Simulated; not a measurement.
## A point defect in InP

Level of theory: DFT PBE, scalar-relativistic, plane waves, PAW. Settings: 420 eV cutoff, 4×4×4 k-mesh, shifted by half a step, Gaussian smearing of 0.02 eV, collinear spin in charge -1 alone.

Host crystal, relaxed:

```
CELL_PARAMETERS angstrom
0.00000 2.97989 2.97989
2.97989 0.00000 2.97989
2.97989 2.97989 0.00000
ATOMIC_POSITIONS crystal
In 0.00000 0.00000 0.00000
P 0.25000 0.25000 0.25000
```

Supercell of 32 atoms, rows in host cell vectors: 1 1 -3; -3 1 1; 1 1 1. Atoms relax at the host's cell, keeping the symmetry that the supercell leaves at the site. The cell is small, so energies carry finite-size errors of tenths of an eV. The host's Kohn–Sham gap is 0.44 eV. Atoms are taken from and returned to the elements' standard states. Charged cells are corrected for image charges with the computed static dielectric tensor (mean 15.1) and aligned with the host's potential at far atoms (alignment terms reach 0.53 eV; the program doubts the alignment in some charges, where it is up to 0.53 eV). No band-filling term is added, and the Fermi level counts from the host's valence band top.

The defect is a foreign atom on a P site at (0.250, 0.250, 0.250) of the host cell.

| charge | E_f at the valence band top (eV) | over the neutral state (eV) | moment (μB) | largest move (Å) | atoms near the site |
| --- | --- | --- | --- | --- | --- |
| 0 | 2.66 | 0.00 | 0.00 | 0.17 | 4 In at 2.75 Å |
| -1 | 3.26 | 0.60 | 0.13 | 0.12 | 4 In at 2.70 Å |
| -2 | 4.15 | 1.49 | 0.00 | 0.08 | 4 In at 2.66 Å |

Among the charges computed the stable one is 0 at the valence band top and stays so across the gap. In charge -1, -2 the extra carrier would gain by moving to a band edge of the host, so it isn't bound in the gap. In charge 0, -1 the cell has partly filled bands: a level of the defect may be part filled, the carrier may sit in the host's bands, or levels may cross between the k points, so transitions that involve it are doubtful. Fractional moments come from partly filled bands of the small cell.

Task: Which element is it? Judge by the nearest distance in charge 0 and covalent radii.
A. Ba
B. Si
C. In
D. S
E. Na

Result: C. The nearest neighbour is In at 2.75 Å, and the summed covalent radii with In are 3.57 Å for Ba, 2.84 Å for In, 3.08 Å for Na, 2.47 Å for S, 2.53 Å for Si, so In fits best. Bonds can miss such sums by a tenth of an ångström or more.

Run times: 6 of the runs behind this took 5.6 s to 7.2 min of wall time each (median 63 s), on 1 to 4 threads of Arm Neoverse V1 or Intel Xeon Platinum 8259CL (Skylake/Cascade Lake), where recorded. Of these: PBE single point, 38 s on 4 threads; PBE relaxation (3 runs), 89 s to 7.2 min each on 4 threads. Launch command of the longest: `dft run input.yaml --threads 4 --pin off --max-ram 8192MiB --backend cpu --events-out ev --progress --plain --runs-dir out`. Each time covers all that its run computed. Some machines were shared, so the times are rough. The program was a development build.
